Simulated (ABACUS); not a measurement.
Crystal: HfPt.

```
CELL_PARAMETERS angstrom
3.23000 0.00000 0.00000
0.00000 3.23000 0.00000
0.00000 0.00000 3.23000
ATOMIC_POSITIONS crystal
Pt 0.50000 0.50000 0.50000
Hf 0.00000 0.00000 0.00000
```

```yaml
Program: ABACUS 3.10.1
Task: single point
Functional: PBE
Potentials_or_basis: PseudoDojo NC SR 0.4.1 PBE standard
Cutoff: 1143 eV
Density_cutoff: 4572 eV
Basis: plane waves
k_mesh: 8 × 8 × 8
Occupations: fermi-dirac, width 0.05 eV
Spin: no spin polarisation
```

On this cell: pressure 21.1 GPa; largest force zero by symmetry; band gap on the k mesh none (metal or under the smearing width).

The same run follows on a disturbed copy (atoms moved at random, drawn with an rms of 0.05 Å):

```
Pt Hf
1.0
     3.23000    0.00000    0.00000
     0.00000    3.23000    0.00000
     0.00000    0.00000    3.23000
Pt Hf
1 1
Direct
  0.51942 0.50467 0.49594
  0.98544 0.99945 0.99670
```

Problem. What does the disturbed cell give?

Solution. The energy (extrapolated to zero smearing) moves by +20.1 meV/atom; pressure 22.0 GPa; largest force 0.724 eV/Å; band gap on the k mesh none (metal or under the smearing width).

Forces in eV/Å, atoms in the order of the input:
```
Pt  -0.716 -0.111  0.016
Hf   0.716  0.111 -0.016
```

Stress tensor (GPa, compression positive):
```
21.57  0.15 -0.02
 0.15 22.25  0.00
-0.02  0.00 22.27
```

Caveats: so large a pressure means that the cell lies far from this level's equilibrium, or that cutoff or potentials fall short (some runs).

Cost: of two timed runs behind this (PBE single point; inputs of 2 atoms), the shorter took 8.9 s of wall time and the longer 65 s, on 4 MPI ranks of Intel Xeon Platinum 8488C (Sapphire Rapids). Launch command: `OMP_NUM_THREADS=1 mpirun -np 4 abacus > log`. The hosts were shared, so the times are rough.
